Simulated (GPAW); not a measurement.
# SnS2 (P6_3mc) in GPAW: equation of state

Aim: energy against volume of SnS2 in PBEsol, for its equilibrium volume and stiffness.

Program: GPAW 26.7.0. These are calculated values, not measurements. Logs are shortened: lines on timing, memory, paths and dates and some standing lists are left out, and cuts for length are marked. The log counts tension as positive stress, the text compression.

## 1. The crystal as given

It takes space group P6_3mc (No. 186, hexagonal). The conventional cell has a = 3.676 Å, b = 3.676 Å, c = 12.339 Å, α = 90.00°, β = 90.00°, γ = 120.00°. Around Sn (site symmetry 3m) lie 6 S at 2.58 Å. S (site symmetry 3m) has 3 Sn at 2.58 Å as nearest neighbours. Around S (site symmetry 3m) lie 3 Sn at 2.58 Å.

Measurements of this composition are mostly on another form, of space group No. 164.

## 2. Equation of state, PBEsol

Input file run.py:

```python
from ase import Atoms
from ase.eos import EquationOfState
from ase.io import Trajectory
from ase.units import GPa
from ase.parallel import parprint
from gpaw import GPAW, PW, setup_paths

setup_paths.insert(0, '.')

atoms = Atoms(['Sn', 'Sn', 'S', 'S', 'S', 'S'],
              cell=[[3.6758468805, 0.0, 0.0],
                    [-1.8379234402, 3.1833767789, 0.0],
                    [0.0, 0.0, 12.33894862]],
              scaled_positions=[[0.6666666667, 0.3333333333, 0.12501007],
                                [0.3333333333, 0.6666666667, 0.62501007],
                                [0.0, 0.0, 0.50658781],
                                [0.0, 0.0, 0.00658781],
                                [0.3333333333, 0.6666666667, 0.24340412],
                                [0.6666666667, 0.3333333333, 0.74340412]],
              pbc=True)

traj = Trajectory('eos.traj', 'w')
volumes, energies = [], []
for x in [0.94, 0.96, 0.98, 1.0, 1.02, 1.04, 1.06]:
    a = atoms.copy()
    a.set_cell(atoms.cell * x**(1 / 3), scale_atoms=True)
    calc = GPAW(mode=PW(600),
                xc='PBEsol',
                kpts={'size': (8, 8, 3), 'gamma': True},
                occupations={'name': 'fermi-dirac', 'width': 0.05},
                nbands=43,
                convergence={'density': 1e-05, 'energy': 1e-05},
                maxiter=150,
                txt=f'eos-{x:.2f}.txt')
    a.calc = calc
    energies.append(a.get_potential_energy(force_consistent=True))
    volumes.append(a.get_volume())
    p = -a.get_stress()[:3].mean() / GPa
    calc.write(f'eos-{x:.2f}.gpw')
    traj.write(a)
    parprint(f'{x:.2f} {volumes[-1]:10.4f} A^3 {energies[-1]:14.6f} eV {p:9.3f} GPa', flush=True)

v0, e0, B = EquationOfState(volumes, energies, eos='birchmurnaghan').fit()
parprint(f'V0 = {v0:.4f} A^3, E0 = {e0:.6f} eV, B0 = {B / GPa:.2f} GPa')
```

Potentials or basis: PAW data sets generated in the run's folder for this functional, pw.

The run is started by

```console
gpaw-setup -f PBEsol S Sn
OMP_NUM_THREADS=1 mpirun -n 4 gpaw python run.py
```

The program printed:

```text
__  _  _
 | _ |_)|_||  |
 |__||  | ||/\| - 26.7.0

Input parameters:
  mode=PW(ecut=600.0),
  convergence={'density': 1e-05, 'energy': 1e-05},
  kpts=MonkhorstPack(size=(8, 8, 3), gamma=True),
  maxiter=150,
  nbands=43,
  occupations=Occupations(name='fermi-dirac', width=0.05),
  xc=XC(name='PBEsol')

Diagonalizing LCAO Hamiltonian
Converting LCAO to pw mode

            S

         Sn

       S

         S

            Sn

       S

Atoms  # Å, Bohr magnetons
|   | symbol |         x |        y |        z |    initial magnetic moments |
|---|--------|-----------|----------|----------|-----------------------------|
| 0 |     Sn |  1.800404 | 1.039464 | 1.511005 | ( 0.0000,  0.0000,  0.0000) |
| 1 |     Sn | -0.000000 | 2.078928 | 7.554536 | ( 0.0000,  0.0000,  0.0000) |
| 2 |      S |  0.000000 | 0.000000 | 6.123159 | ( 0.0000,  0.0000,  0.0000) |
| 3 |      S |  0.000000 | 0.000000 | 0.079627 | ( 0.0000,  0.0000,  0.0000) |
| 4 |      S | -0.000000 | 2.078928 | 2.942041 | ( 0.0000,  0.0000,  0.0000) |
| 5 |      S |  1.800404 | 1.039464 | 8.985572 | ( 0.0000,  0.0000,  0.0000) |

Unit cell  # Å
| periodic |         x |        y |         z |   lengths |     angles |
|----------|-----------|----------|-----------|-----------|------------|
|      yes |  3.600809 | 0.000000 |  0.000000 |  3.600809 |  90.000000 |
|      yes | -1.800404 | 3.118392 |  0.000000 |  3.600809 |  90.000000 |
|      yes |  0.000000 | 0.000000 | 12.087063 | 12.087063 | 120.000000 |

Number of symmetries: 6
Symmetry operations  # r_c * U_cc + t_c -> r_c
|   | kind |            matrix            |
|---|------|------------------------------|
| 0 |  σ   |  1, 1, 0,  0,-1, 0,  0, 0, 1 |
| 1 |  E   |  1, 0, 0,  0, 1, 0,  0, 0, 1 |
| 2 |  C3  |  0, 1, 0, -1,-1, 0,  0, 0, 1 |
| 3 |  σ   |  0,-1, 0, -1, 0, 0,  0, 0, 1 |
| 4 |  σ   | -1, 0, 0,  1, 1, 0,  0, 0, 1 |
| 5 |  C3  | -1,-1, 0,  1, 0, 0,  0, 0, 1 |

BZ-sampling:
  Number of BZ points: 192
  Number of IBZ points: 25

  Monkhorst-Pack size: [8, 8, 3]
  Monkhorst-Pack shift: [0.0625, 0.0625, 0.0]

K-points  # in reciprocal-cell coordinates
|     |                                coordinates |     weight |
|-----|--------------------------------------------|------------|
|   0 | (  0.00000000,   0.00000000,   0.00000000) | 0.00520833 |
|   1 | (  0.00000000,   0.00000000,   0.33333333) | 0.01041667 |
|   2 | (  0.12500000,   0.00000000,  -0.33333333) | 0.03125000 |
|   3 | (  0.12500000,   0.00000000,   0.00000000) | 0.03125000 |
|   4 | (  0.12500000,   0.00000000,   0.33333333) | 0.03125000 |
|   5 | (  0.25000000,  -0.12500000,   0.00000000) | 0.03125000 |
|   6 | (  0.25000000,  -0.12500000,   0.33333333) | 0.06250000 |
|   7 | (  0.25000000,   0.00000000,  -0.33333333) | 0.03125000 |
|   8 | (  0.25000000,   0.00000000,   0.00000000) | 0.03125000 |
|   9 | (  0.25000000,   0.00000000,   0.33333333) | 0.03125000 |
| ... |                                            |            |
|  24 | (  0.50000000,   0.50000000,   0.33333333) | 0.03125000 |

Plane wave coefficients: 4556
Cutoff: 600.0 eV

Spin-components: 1 (collinear spins)
Bands:           43
Projectors:      32
Spin-degeneracy: 2
Datatype:        complex128

Parallelization:
  kpt:    4
  domain: 1
  band:   1

Density:
  Valence electrons: 52.0
  Components: 1
  Grid points: [21 21 70]
  Charge: 0.0  # |e|

Potential:
  Grid points: [21 21 70]

species:
  Sn:
    name:    Tin
    Z:       50.0
    valence: 14
    core:    36
    charge:  0.0  # [|e|]
    compensation charges:
      type: gauss
      rc: 0.38  # [Å]
      lmax: 2
    cutoffs:
      filter: 2.23  # [Å]
      core: 2.35  # [Å]
    projectors
    | kind |    occ | energy [eV] | rcut [Å] |
    |------|--------|-------------|----------|
    |   5s |  2.000 |     -10.584 |    1.201 |
    |   5p |  2.000 |      -3.711 |    1.270 |
    |   4d | 10.000 |     -25.798 |    1.185 |
    |    s |        |      16.628 |    1.201 |
    |    p |        |      23.501 |    1.270 |
    |    d |        |       1.413 |    1.185 |

    Using partial waves for Sn as LCAO basis

  S:
    name:    Sulfur
    Z:       16.0
    valence: 6
    core:    10
    charge:  0.0  # [|e|]
    compensation charges:
      type: gauss
      rc: 0.24  # [Å]
      lmax: 2
    cutoffs:
      filter: 1.77  # [Å]
      core: 1.66  # [Å]
    projectors
    | kind |    occ | energy [eV] | rcut [Å] |
    |------|--------|-------------|----------|
    |   3s |  2.000 |     -17.192 |    0.974 |
    |   3p |  4.000 |      -6.978 |    0.979 |
    |    s |        |      10.020 |    0.974 |
    |    p |        |      20.234 |    0.979 |
    |    d |        |       0.000 |    0.900 |

    Using partial waves for S as LCAO basis

Reference energy: -379232.604010  # eV

eigensolver:
  PPCG
  Converge bands: occupied
  niter=2

density mixing:
  MSR1-Mixer
  Pratt-step length: 0.05
  Maximum mixing coefficient: 0.75
  Old densities: 10
  SVD Regularization: 0.005
  Good broyden scale: 1.0
  Trust region scale: 1.0
  Backstep threshold: 4.0
  History deletion threshold: 6.0
  Fourier metric: weight=20.0, sigma=0.015

occupation numbers:
  Fermi-Dirac:
    width: 0.0500  # eV

poisson solver:
  ecut: 4800.0  # eV

xc functional:
  name: PBEsol with 2 nearest neighbor stencil

convergence criteria:
- Maximum integral of absolute [dens]ity change: 1e-05 electrons / valence electron
- Maximum [total energy] change in last 3 cyles: 1e-05 eV / valence electron
- Maximum integral of absolute [eigenst]ate change: 4e-08 eV^2 / valence electron
maximum number of iterations: 150

SCF iterations
|iter     | |      energy | eigst |  dens |
|---------|-|-------------|-------|-------|
|iter:   1| |  -29.382811 | +0.53 |       |
|iter:   2| |  -29.539866 | -1.17 | -1.15 |
|iter:   3| |  -29.088798 | -1.71 | -1.20 |
|iter:   4| |  -28.940775 | -2.36 | -1.47 |
|iter:   5| |  -28.848084 | -2.54 | -1.74 |
|iter:   6| |  -28.855985 | -3.52 | -2.47 |
|iter:   7| |  -28.844989 | -4.10 | -2.38 |
|iter:   8| |  -28.844816 | -4.77 | -2.95 |
|iter:   9| |  -28.844810c| -5.96 | -3.66 |
|iter:  10| |  -28.844810c| -6.97 | -4.04 |
|iter:  11| |  -28.844810c| -7.73c| -4.47 |
|iter:  12| |  -28.844810c| -8.51c| -5.29c|

Converged in 12 steps
Energy contributions relative to reference atoms: (reference = -379232.604010)

Energy contributions:
  Kinetic:          52.766826
  Coulomb:         -46.903606
  Zero:              0.137093
  External:          0.000000
  Xc:              -34.845122
  Entropy:          -0.000000
  Spinorbit:         0.000000
  ----------------------------
  Free energy:     -28.844810
  Extrapolated:    -28.844810

dipole moment: (-11.557474, -20.018131, -37.194525)  # |e|*Ang

Fermi level: 5.231
Eigenvalues  # (at kpt = [0.000, 0.000, 0.000])
| band index |      eig [eV] | occ [0-2] |
|------------|---------------|-----------|
|          0 |       -16.324 |     2.000 |
|        ... |               |           |
|         18 |         3.789 |     2.000 |
|         19 |         3.858 |     2.000 |
|         20 |         3.858 |     2.000 |
|         21 |         4.227 |     2.000 |
|         22 |         4.227 |     2.000 |
|         23 |         4.308 |     2.000 |
[... 8 lines left out ...]
|         32 |         9.902 |     0.000 |
|         33 |         9.902 |     0.000 |
|        ... |               |           |
|         42 |        16.162 |     0.000 |

Gap: 1.448 eV
Transition (v -> c):
  (s=0, k=5, n=25, [0.25, -0.12, 0.00]) -> (s=0, k=23, n=26, [0.50, 0.50, 0.00])
Direct/indirect transitions are different
Direct gap: 1.669 eV
Transition at: (s=0, k=23, n=25, [0.50, 0.50, 0.00])

Stress tensor  # eV/Ang^3
|         x |         y |         z |
|-----------|-----------|-----------|
| -0.026575 |  0.000000 |  0.000000 |
|  0.000000 | -0.026575 |  0.000000 |
|  0.000000 |  0.000000 | -0.028880 |

# Writing to eos-0.94.gpw (mode='')
```

Run time: 4.4 min. Hardware: 4 MPI ranks of Arm Neoverse V1, shared host; peak memory 0.46 GiB.

What came out:

- Equilibrium volume: 23.82 Å³/atom
- Bulk modulus at fixed shape and positions: 76 GPa
- Pressure derivative of the bulk modulus: 4.7

Energy against volume, from the lowest point:
```
volume (Å³/atom)  energy (meV/atom)
          22.620              15.25
          23.102               4.87
          23.583               0.00
          24.064               0.04
          24.546               4.46
          25.027              12.79
          25.508              24.56
```

Caveat: the cell was scaled at fixed shape and fractional positions, which overstates the stiffness of a crystal with free parameters, most of all of layers and chains; this functional lacks dispersion, which binds the layers, so the pressure and a relaxed spacing across them are unreliable.
